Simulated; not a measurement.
A plane-wave DFT run (scalar-relativistic PAW potentials unless the input names others): input and command.

```yaml
crystal:
  lattice:
    - [7.2809575, 0.0, 0.0]
    - [-3.64047875, 6.30549416, 0.0]
    - [0.0, 0.0, 12.33027858]
  atoms:
    - { symbol: Mg, position: [0.0, 0.0, 0.0] }
    - { symbol: Br, position: [0.3333333333, 0.6666666667, 0.2293845885] }
    - { symbol: Br, position: [0.6666666667, 0.3333333333, 0.7706154115] }
basis:
  ecutwfc: 500
kpoints:
  mp_grid: { grid: [6, 6, 4] }
hamiltonian:
  xc: r2scan
scf:
  occupations: { method: gaussian, width: 0.02 }
  max_iter: 50
output:
  forces: true
  eigenvalues: true
  stress: true
```

```bash
dft run input.yaml --threads 1 --pin off --max-ram 2560MiB --backend cpu --events-out ev --progress --plain --runs-dir out
```

Abridged log:
```
Pseudopotentials: kind: paw
Pseudopotential: Mg, paw, valence charge 10, recommended cutoff 500 eV (meta_gga)
Pseudopotential: Br, paw, valence charge 7, recommended cutoff 500 eV (meta_gga)
Functional definition: r2SCAN
Crystal: 3 atoms, lattice volume = 566.084 Å³
Basis set: ecut = 500 eV, 14307 PW (Γ), exchange–correlation on 216×216×360 points (64 copies of the dense FFT grid, shifted against one another)
Bands: 16, of which v1, the nominal top of the filled ones, is band 12 counted from 1 (11 counted from 0)
Symmetry: 12 space group operations
Space group: P-3m1 (ITA 164), of the structure as read, at distance tolerance 8.3e-5 Å
k-points: 24 of 144
Initial density: superposition of atomic densities (neutral atoms: chi_scale 0, normalization atom), corrected by the library's trained network
Initial wavefunctions: pseudopotential atomic-orbital guess
Functional: x = r2scan, c = r2scan; τ floored in thin density (d = 2e-4 eV/Å³)
SCF iter   1: F=—  HF=-7512.190129 eV  |F-HF|=—  |Δ(HF+E_count)|=         —  Δρ=1.82e-2  dr2=1.21e1  dr2_τ=9.44e-2  ethr=1.77e-3  ⟨swp⟩=7.4  Hψ=2426  notcnv=0
SCF iter   2: F=—  HF=-7509.280786 eV  |F-HF|=—  |Δ(HF+E_count)|=    2.91e0  Δρ=1.59e-2  dr2=6.25e0  dr2_τ=2.34e-1  ethr=1.77e-3  ⟨swp⟩=4.6  Hψ=1260  notcnv=0
SCF iter   3: F=—  HF=-7508.633494 eV  |F-HF|=—  |Δ(HF+E_count)|=   6.47e-1  Δρ=4.77e-3  dr2=9.68e-1  dr2_τ=3.35e-3  ethr=1.77e-3  ⟨swp⟩=3.8  Hψ=1012  notcnv=0
SCF iter   4: F=—  HF=-7509.140110 eV  |F-HF|=—  |Δ(HF+E_count)|=   5.07e-1  Δρ=1.01e-2  dr2=3.61e0  dr2_τ=1.87e-2  ethr=1.77e-3  ⟨swp⟩=3.8  Hψ=931  notcnv=0  recentre
SCF iter   5: F=—  HF=-7508.601636 eV  |F-HF|=—  |Δ(HF+E_count)|=   5.38e-1  Δρ=6.14e-4  dr2=6.09e-3  dr2_τ=1.23e-4  ethr=1.77e-3  ⟨swp⟩=3.0  Hψ=888  notcnv=0
SCF iter   6: F=—  HF=-7508.657028 eV  |F-HF|=—  |Δ(HF+E_count)|=   5.54e-2  Δρ=5.06e-3  dr2=9.58e-1  dr2_τ=5.62e-3  ethr=2.54e-5  ⟨swp⟩=3.0  Hψ=953  notcnv=0
SCF iter   7: F=—  HF=-7508.806233 eV  |F-HF|=—  |Δ(HF+E_count)|=   1.49e-1  Δρ=7.34e-3  dr2=2.02e0  dr2_τ=1.23e-2  ethr=2.54e-5  ⟨swp⟩=4.1  Hψ=1068  notcnv=0
SCF iter   8: F=—  HF=-7508.606288 eV  |F-HF|=—  |Δ(HF+E_count)|=   2.00e-1  Δρ=1.59e-3  dr2=9.31e-2  dr2_τ=2.44e-4  ethr=2.54e-5  ⟨swp⟩=3.8  Hψ=981  notcnv=0
SCF iter   9: F=—  HF=-7508.606833 eV  |F-HF|=—  |Δ(HF+E_count)|=   5.45e-4  Δρ=1.49e-3  dr2=8.28e-2  dr2_τ=5.70e-4  ethr=2.54e-5  ⟨swp⟩=3.0  Hψ=696  notcnv=0
SCF iter  10: F=—  HF=-7508.602319 eV  |F-HF|=—  |Δ(HF+E_count)|=   4.51e-3  Δρ=3.83e-4  dr2=5.33e-3  dr2_τ=4.44e-5  ethr=2.54e-5  ⟨swp⟩=2.5  Hψ=493  notcnv=0
SCF iter  11: F=—  HF=-7508.602418 eV  |F-HF|=—  |Δ(HF+E_count)|=   9.82e-5  Δρ=2.15e-4  dr2=1.67e-3  dr2_τ=2.42e-5  ethr=2.22e-5  ⟨swp⟩=2.0  Hψ=426  notcnv=0
SCF iter  12: F=—  HF=-7508.602381 eV  |F-HF|=—  |Δ(HF+E_count)|=   3.67e-5  Δρ=1.38e-4  dr2=6.78e-4  dr2_τ=1.08e-6  ethr=6.98e-6  ⟨swp⟩=1.0  Hψ=384  notcnv=0
SCF iter  13: F=—  HF=-7508.602358 eV  |F-HF|=—  |Δ(HF+E_count)|=   2.26e-5  Δρ=5.27e-5  dr2=9.86e-5  dr2_τ=1.99e-7  ethr=2.82e-6  ⟨swp⟩=1.0  Hψ=384  notcnv=0
SCF iter  14: F=—  HF=-7508.602394 eV  |F-HF|=—  |Δ(HF+E_count)|=   3.59e-5  Δρ=4.37e-6  dr2=6.86e-7  dr2_τ=3.93e-9  ethr=4.11e-7  ⟨swp⟩=1.0  Hψ=384  notcnv=0
SCF iter  15: F=-7508.602394 eV  HF=-7508.602394 eV  |F-HF|=1.05e-8  |Δ(HF+E_count)|=   5.48e-8  Δρ=8.74e-7  dr2=2.08e-8  dr2_τ=2.83e-10  ethr=4.17e-10  ⟨swp⟩=3.9  Hψ=1488  notcnv=0
SCF 1 converged in 15 iterations: F = -7508.602394 eV  dr2 = 2.08e-8
SCF converged after 15 iterations
Free energy (F): -7508.602394 eV
Harris-Foulkes:  -7508.602394 eV  (|F-HF|=1.05e-8)
Internal energy: -7508.602394 eV  (E = F + TS)
E sigma→0 (E₀):  -7508.602394 eV
Fermi energy:    -5.367936 eV
--- Forces (eV/Å), atoms counted from 1 ---
  atom   1  Mg     0.00000000     0.00000000     0.00000000
  atom   2  Br     0.00000000     0.00000000    -0.40004543
  atom   3  Br     0.00000000     0.00000000     0.40004543
--- Stress (GPa, compression-positive) ---
       -0.549490       0.000000       0.000000
        0.000000      -0.549490       0.000000
        0.000000       0.000000      -0.641979
  P = ⅓ Tr σ = -0.5803 GPa (-5.803 kbar)
```

Q: The run was meant for a cell not far from equilibrium. What should be changed?

A: The fault is a lattice typed in bohr (lattice vectors times 1.890). Setting it back cures it. The run converged all the same, with an energy at zero smearing 2.9 eV/atom above the reference's, pressure -0.58 GPa, largest force 0.400 eV/Å, gap on the mesh 0.18 eV, so convergence alone doesn't show that an input is right. A reference run of the cell with lattice vectors 3.8529 0.0000 0.0000; -1.9265 3.3367 0.0000; 0.0000 0.0000 6.5249 Å and the atoms in their places converged with pressure -0.01 GPa, largest force 0.002 eV/Å, gap on the mesh 5.27 eV.

It took 93 s on 1 thread of Arm Neoverse N1 (shared host), peak memory 1.8 GiB.